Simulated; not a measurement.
**Ta2O5: a short molecular-dynamics run**

Aim: set Ta2O5 (a database structure, 14 atoms, not relaxed) in motion for 40 steps of 3 fs under a Langevin thermostat at 600 K, and see how temperature, energy and positions respond.

Program: an electronic-structure code. Level of theory: DFT r2SCAN, plane waves, PAW, scalar-relativistic, no spin polarisation. These are calculated values, not measurements.

## 1. The starting structure

The cell holds 14 atoms (O10Ta4): a = 6.838 Å, b = 6.838 Å, c = 5.528 Å, α = 76.68°, β = 76.68°, γ = 41.58°.

As a file:

```
CELL_PARAMETERS angstrom
6.39265 2.42685 0.00000
6.39265 -2.42685 0.00000
1.36195 0.00000 -5.35719
ATOMIC_POSITIONS crystal
Ta 0.38650 0.89250 0.73770
Ta 0.10750 0.61350 0.76230
Ta 0.61350 0.10750 0.26230
Ta 0.89250 0.38650 0.23770
O 0.10200 0.89800 0.75000
O 0.89800 0.10200 0.25000
O 0.44000 0.33800 0.01000
O 0.66200 0.56000 0.49000
O 0.56000 0.66200 0.99000
O 0.33800 0.44000 0.51000
O 0.73000 0.86800 0.64500
O 0.13200 0.27000 0.85500
O 0.27000 0.13200 0.35500
O 0.86800 0.73000 0.14500
```

## 2. Dynamics

input.yaml

```yaml
crystal:
  lattice:
    - [6.39265, 2.42685, 0.0]
    - [6.39265, -2.42685, 0.0]
    - [1.36195, 0.0, -5.35719]
  atoms:
    - { symbol: Ta, position: [0.3865, 0.8925, 0.7377] }
    - { symbol: Ta, position: [0.1075, 0.6135, 0.7623] }
    - { symbol: Ta, position: [0.6135, 0.1075, 0.2623] }
    - { symbol: Ta, position: [0.8925, 0.3865, 0.2377] }
    - { symbol: O, position: [0.102, 0.898, 0.75] }
    - { symbol: O, position: [0.898, 0.102, 0.25] }
    - { symbol: O, position: [0.44, 0.338, 0.01] }
    - { symbol: O, position: [0.662, 0.56, 0.49] }
    - { symbol: O, position: [0.56, 0.662, 0.99] }
    - { symbol: O, position: [0.338, 0.44, 0.51] }
    - { symbol: O, position: [0.73, 0.868, 0.645] }
    - { symbol: O, position: [0.132, 0.27, 0.855] }
    - { symbol: O, position: [0.27, 0.132, 0.355] }
    - { symbol: O, position: [0.868, 0.73, 0.145] }
kpoints:
  mp_grid: { grid: [3, 3, 3] }
magnetization:
  spin_polarized: false
scf:
  occupations: { method: fermi_dirac, width: 0.05 }
hamiltonian:
  pseudopotentials: { kind: paw }
  xc: r2scan
basis:
  ecutwfc: 420
md:
  timestep: 3.0
  n_steps: 40
  ensemble: nvt_langevin
  temperature: 600.0
  initial_velocities: maxwell_boltzmann
  seed: 564865
```

Command:

```console
> dft run input.yaml --threads 2 --pin off --max-ram 2560MiB --backend cpu --events-out ev --progress --plain --runs-dir out
```

What it wrote (excerpt; [...] marks lines left out):

```text
Warning: md: disabling space-group detection — thermal motion breaks the input geometry's symmetry, so no spatial operation reduces the k-mesh or symmetrises the density; time reversal is kept, so that k and −k are solved as one point where they differ and the mesh holds both, and exact [...]
Warning: basis.ecutwfc = 420 eV is below the records' recommended 500 eV, and the density's cutoff is lower with it unless basis.ecutrho_ratio is high enough to keep the records' density cutoff: compare with a run at a higher cutoff
Warning: RAYON_NUM_THREADS=2 ignored (pool sized by the plan → 2); use --threads N
[...]
Pseudopotentials: kind: paw
Pseudopotential: Ta, paw, valence charge 13, recommended cutoff 500 eV (meta_gga), Ta.paw
Pseudopotential: O, paw, valence charge 6, recommended cutoff 500 eV (meta_gga), O.paw
Functional definition: r2SCAN
[...]
Crystal: 14 atoms, lattice volume = 166.223 Å³
Basis set: ecut = 420 eV, 3249 PW (Γ), exchange–correlation on 192×192×160 points (64 copies of the dense FFT grid, shifted against one another)
Bands: 70, of which v1, the nominal top of the filled ones, is band 56 counted from 1 (55 counted from 0)
Symmetry: 1 space group operations
k-points: 14 of 27 (time reversal used)
[...]
SCF iter   1: F=—  HF=-45477.909503 eV  |F-HF|=—  |Δ(HF+E_count)|=         —  Δρ=1.14e-2  dr2=2.22e-1  dr2_τ=1.22e0  ethr=1.77e-3  ⟨swp⟩=6.0  Hψ=3821  notcnv=0  defer=21
[...]
md step     0: t =     0.00 fs  T =   557.1 K  F+E_penalty+E_count = -45478.07472805 eV  E_kin = 1.008228 eV  (9 SCF iters)
[...]
md step     1: t =     3.00 fs  T =   775.0 K  F+E_penalty+E_count = -45478.58136665 eV  E_kin = 1.402463 eV  (10 SCF iters)
[...]
```

## 3. The output, continued

Output, continued (excerpt; [...] marks lines left out):

```text
SCF iter   1: F=—  HF=-45479.432754 eV  |F-HF|=—  |Δ(HF+E_count)|=         —  Δρ=9.85e-3  dr2=1.65e-1  dr2_τ=9.23e-1  ethr=1.47e-4  ⟨swp⟩=1.2  Hψ=5023  notcnv=0
[...]
md step     2: t =     6.00 fs  T =  1225.2 K  F+E_penalty+E_count = -45479.39573649 eV  E_kin = 2.217135 eV  (10 SCF iters)
[...]
md step    11: t =    33.00 fs  T =   905.8 K  F+E_penalty+E_count = -45478.98861754 eV  E_kin = 1.639134 eV  (8 SCF iters)
[...]
md step    20: t =    60.00 fs  T =   638.7 K  F+E_penalty+E_count = -45478.91405164 eV  E_kin = 1.155807 eV  (9 SCF iters)
[...]
md step    29: t =    87.00 fs  T =   715.2 K  F+E_penalty+E_count = -45479.31885774 eV  E_kin = 1.294226 eV  (8 SCF iters)
[...]
md step    38: t =   114.00 fs  T =   655.1 K  F+E_penalty+E_count = -45479.32475958 eV  E_kin = 1.185469 eV  (7 SCF iters)
[...]
SCF iter   2: F=-45479.185241 eV  HF=-45479.185241 eV  |F-HF|=4.22e-10  |Δ(HF+E_count)|=  1.96e-10  Δρ=1.27e-6  dr2=3.19e-9  dr2_τ=4.33e-10  ethr=1.21e-11  ⟨swp⟩=4.0  Hψ=2870  notcnv=0
[...]
SCF converged after 2 iterations
Free energy (F): -45479.185241 eV
[...]
E sigma→0 (E₀):  -45479.185241 eV
Fermi energy:    10.385085 eV
[...]
--- Forces (eV/Å), atoms counted from 1 ---
  atom   1  Ta    -2.06943470    -0.89380674    -0.17659951
  atom   2  Ta     2.02269088     1.09503806     1.46885652
  atom   3  Ta     2.72555182    -1.94488810     1.65165981
  atom   4  Ta    -2.81243410     0.52877650    -2.02916315
  atom   5  O      1.27588973    -0.29932158     0.18052330
  atom   6  O     -1.03331298    -0.12973708     0.82331433
  atom   7  O     -1.11468977     0.96102908    -2.26308492
  atom   8  O      0.25568283     1.10571600     2.17800804
[...]
--- MD trajectory: 40 steps, t = 0.0 → 120.0 fs ---
  final state: T = 527.5 K   F+E_penalty+E_count = -45479.18524072 eV   E_kin = 0.954503 eV
```

Wall time 9.9 min (2 threads of an Arm CPU, shared host); peak memory 0.88 GiB.

## 4. Frames and traces

The trajectory, every 3 steps (energies from step 0); msd is the mean square displacement from the start, the centre of mass held:

```tsv
time (fs)	T (K)	potential energy change (meV/atom)	msd O (Å²)	msd Ta (Å²)
0.0	557	0.0	0.000	0.000
9.0	1313	-115.0	0.014	0.001
18.0	656	-32.1	0.051	0.002
27.0	805	-45.2	0.067	0.004
36.0	815	-63.2	0.071	0.005
45.0	683	-45.8	0.076	0.005
54.0	553	-53.9	0.077	0.004
63.0	680	-66.8	0.071	0.004
72.0	752	-89.0	0.060	0.003
81.0	825	-98.2	0.046	0.003
90.0	558	-74.4	0.036	0.003
99.0	581	-84.2	0.033	0.005
108.0	691	-104.3	0.040	0.006
117.0	579	-82.5	0.047	0.007
120.0	527	-79.3	0.049	0.007
```

time (fs), T (K) and a bar:
```
      0.0        557 ####
      6.0       1225 ###########################
      9.0       1313 ##############################
     15.0        824 #############
     21.0        621 ######
     27.0        805 #############
     30.0        852 ##############
     36.0        815 #############
     42.0        707 #########
     48.0        687 ########
     51.0        582 #####
     57.0        632 #######
     63.0        680 ########
     69.0        778 ############
     72.0        752 ###########
     78.0        765 ###########
     84.0        826 #############
     90.0        558 ####
     93.0        440 
     99.0        581 #####
    105.0        639 #######
    111.0        674 ########
    114.0        655 #######
    120.0        527 ###
```

## 5. Frames from the trajectory

Positions (Å) and forces (eV/Å):

```xyz
14
Lattice="6.393 2.427 0.000 6.393 -2.427 0.000 1.362 0.000 -5.357" Properties=species:S:1:pos:R:3:forces:R:3 pbc="T T T" time_fs=18.0 T=656 dE=-0.4491
Ta    9.154   -1.216   -3.930    0.676   -1.415   -2.061
Ta    5.632   -1.261   -4.109    0.109    1.619    1.941
Ta    4.983    1.288   -1.391    1.484   -2.014    0.403
Ta    8.488    1.202   -1.283    0.817    1.523   -0.912
O     7.416   -1.988   -4.078    0.144   -0.247    0.495
O     6.851    2.050   -1.186   -2.317    0.314   -1.127
O     4.983    0.067    0.121    0.247    2.650   -1.199
O     8.477    0.084   -2.876   -0.479    2.759    2.007
O     9.152   -0.029   -5.539   -0.522   -4.370    3.143
O     5.716   -0.114   -2.463    0.166   -2.120   -1.953
O    11.079   -0.436   -3.324   -0.461    1.218   -0.087
O     3.802   -0.346   -4.683    0.723    0.259    0.345
O     3.197    0.303   -1.988   -0.087    0.504   -0.450
O    10.363    0.349   -0.604   -0.500   -0.679   -0.543
14
Lattice="6.393 2.427 0.000 6.393 -2.427 0.000 1.362 0.000 -5.357" Properties=species:S:1:pos:R:3:forces:R:3 pbc="T T T" time_fs=33.0 T=906 dE=-0.9139
Ta    9.130   -1.224   -3.930    0.918   -1.511   -0.303
Ta    5.635   -1.278   -4.098    0.965    2.748    1.781
Ta    5.000    1.318   -1.390    1.176   -2.630    0.685
Ta    8.479    1.182   -1.288   -0.702    2.263    1.517
O     7.471   -2.099   -4.018   -0.940    0.870    0.554
O     6.684    2.182   -1.127    1.452   -1.776   -1.030
O     5.006    0.181    0.205    0.039    0.837   -0.896
O     8.450    0.253   -2.844    0.079   -0.102   -0.395
O     9.145   -0.263   -5.542    0.245    0.252    0.356
O     5.767   -0.173   -2.425   -0.317   -1.032   -1.884
O    10.983   -0.328   -3.219    0.193    0.872   -0.990
O     3.936   -0.308   -4.703   -1.233    0.250    0.308
O     3.280    0.307   -2.086   -1.983   -0.754    0.583
O    10.244    0.339   -0.597    0.109   -0.288   -0.286
14
Lattice="6.393 2.427 0.000 6.393 -2.427 0.000 1.362 0.000 -5.357" Properties=species:S:1:pos:R:3:forces:R:3 pbc="T T T" time_fs=51.0 T=582 dE=-0.7329
Ta    9.095   -1.242   -3.933    0.761   -0.176    0.423
Ta    5.656   -1.247   -4.077   -0.952    0.256   -0.959
Ta    5.024    1.296   -1.379   -1.577   -0.804   -1.153
Ta    8.476    1.194   -1.268   -0.319    0.254   -0.110
O     7.372   -2.081   -3.879    0.329    0.877   -0.799
O     6.638    2.125   -1.224    1.726   -0.959   -0.172
O     4.996    0.475    0.226   -0.167   -1.797    0.178
O     8.447    0.364   -2.926   -0.185   -0.853    0.586
O     9.132   -0.440   -5.575   -0.254    1.513   -0.326
O     5.777   -0.330   -2.572   -0.816    2.638    2.464
O    10.933   -0.195   -3.245    0.030   -0.994   -0.434
O     3.897   -0.207   -4.713   -0.559   -0.961    0.017
O     3.127    0.163   -2.085    0.490    1.500    0.261
O    10.164    0.347   -0.663    1.491   -0.495    0.025
14
Lattice="6.393 2.427 0.000 6.393 -2.427 0.000 1.362 0.000 -5.357" Properties=species:S:1:pos:R:3:forces:R:3 pbc="T T T" time_fs=69.0 T=778 dE=-1.1940
Ta    9.094   -1.245   -3.908    1.463    1.732   -1.210
Ta    5.665   -1.203   -4.084   -1.838    1.173    0.920
Ta    5.013    1.258   -1.375   -0.747   -0.391   -0.281
Ta    8.486    1.212   -1.255    0.957   -1.889   -0.478
O     7.366   -1.974   -3.926   -0.450   -0.464   -0.559
O     6.792    1.911   -1.364   -1.801    1.356    0.185
O     4.966    0.387    0.261   -0.203   -0.530   -0.517
O     8.446    0.291   -2.993    0.038    0.586    1.394
O     9.156   -0.342   -5.702    0.117   -0.750    2.290
O     5.679   -0.149   -2.462   -0.192   -1.767   -2.000
O    10.926   -0.184   -3.345    0.841   -0.602   -0.074
O     3.764   -0.293   -4.701    0.751   -0.800   -0.408
O     3.089    0.269   -2.040    0.922    1.453   -0.577
O    10.349    0.346   -0.758    0.141    0.892    1.315
14
Lattice="6.393 2.427 0.000 6.393 -2.427 0.000 1.362 0.000 -5.357" Properties=species:S:1:pos:R:3:forces:R:3 pbc="T T T" time_fs=87.0 T=715 dE=-1.2441
Ta    9.129   -1.211   -3.911    1.657   -1.460    0.242
Ta    5.653   -1.151   -4.074   -1.658   -1.655   -1.123
Ta    4.998    1.222   -1.372   -1.082    1.065    0.334
Ta    8.521    1.184   -1.247    0.443    1.820    2.596
O     7.378   -1.895   -4.075    0.841   -0.441    0.666
O     6.759    1.916   -1.421    0.661    0.098    0.127
O     5.006    0.315    0.251    0.064    1.479   -1.283
O     8.528    0.307   -2.777   -0.351   -0.781   -2.056
O     9.192   -0.328   -5.489    0.312    1.167   -1.744
O     5.546   -0.219   -2.537    0.624    0.450    1.283
O    10.991   -0.229   -3.443    0.044   -0.987    0.648
O     3.672   -0.455   -4.681    0.661    1.556    0.433
O     3.174    0.538   -2.005   -0.863   -1.785    0.688
O    10.507    0.468   -0.675   -1.353   -0.525   -0.812
14
Lattice="6.393 2.427 0.000 6.393 -2.427 0.000 1.362 0.000 -5.357" Properties=species:S:1:pos:R:3:forces:R:3 pbc="T T T" time_fs=102.0 T=689 dE=-1.3923
Ta    9.176   -1.188   -3.894    0.967   -1.453   -0.103
Ta    5.638   -1.127   -4.071   -0.302   -1.873   -0.634
Ta    4.983    1.228   -1.374    0.264    2.768   -2.130
Ta    8.567    1.164   -1.214   -1.075    2.564    0.416
O     7.427   -1.875   -4.089   -0.757    0.264    0.365
O     6.757    1.975   -1.460    0.689   -0.887    0.383
O     5.063    0.385    0.165   -0.564   -1.536    2.920
O     8.578    0.246   -2.779   -0.632    0.660   -0.563
O     9.233   -0.238   -5.477   -0.285   -0.491   -0.245
O     5.540   -0.284   -2.475    0.614    0.000    0.166
O    11.040   -0.363   -3.387    0.514    0.899   -0.421
O     3.686   -0.433   -4.633    1.303    1.082    0.544
O     3.126    0.502   -1.876   -0.340   -1.302   -0.357
O    10.429    0.508   -0.656   -0.397   -0.694   -0.342
14
Lattice="6.393 2.427 0.000 6.393 -2.427 0.000 1.362 0.000 -5.357" Properties=species:S:1:pos:R:3:forces:R:3 pbc="T T T" time_fs=120.0 T=527 dE=-1.1105
Ta    9.226   -1.179   -3.863   -2.069   -0.894   -0.177
Ta    5.618   -1.141   -4.062    2.023    1.095    1.469
Ta    4.949    1.293   -1.410    2.726   -1.945    1.652
Ta    8.584    1.166   -1.172   -2.812    0.529   -2.029
O     7.373   -1.846   -4.029    1.276   -0.299    0.181
O     6.790    1.877   -1.437   -1.033   -0.130    0.823
O     5.066    0.353    0.352   -1.115    0.961   -2.263
O     8.532    0.271   -2.880    0.256    1.106    2.178
O     9.232   -0.279   -5.441   -0.085   -0.247   -0.223
O     5.606   -0.300   -2.354   -0.410   -0.377   -0.899
O    11.117   -0.393   -3.333   -1.043   -0.092    0.612
O     3.829   -0.309   -4.537   -0.215   -0.817   -0.907
O     3.094    0.273   -1.826    1.063    1.949   -0.886
O    10.298    0.411   -0.652    1.440   -0.838    0.470
```

## 6. Outcome

| quantity | value |
| --- | --- |
| length | 40 steps of 3 fs |
| temperature, first and last step | 557 and 527 K |
| temperature, second half | mean 664 K, from 440 to 826 K |
| potential energy, second half | -86 meV/atom from the start |
| mean square displacement, second half | O 0.048, Ta 0.004 Å² |

In words: Against a set 600 K the second half averages 664 K with a spread of 106 K (in equilibrium 14 atoms would scatter by about 131 K, over a far longer run). No atom gets farther than 0.44 Å from its start, with the drift of the whole removed, against a typical distance of 1.7 Å between sites at the start. Settings off the usual here: hamiltonian.xc. A run of 120 fs with 14 atoms shows the motion but fixes no equilibrium value. The cutoff lies under what these potentials recommend, so forces and energies are not converged in the basis. The k-mesh is coarse.
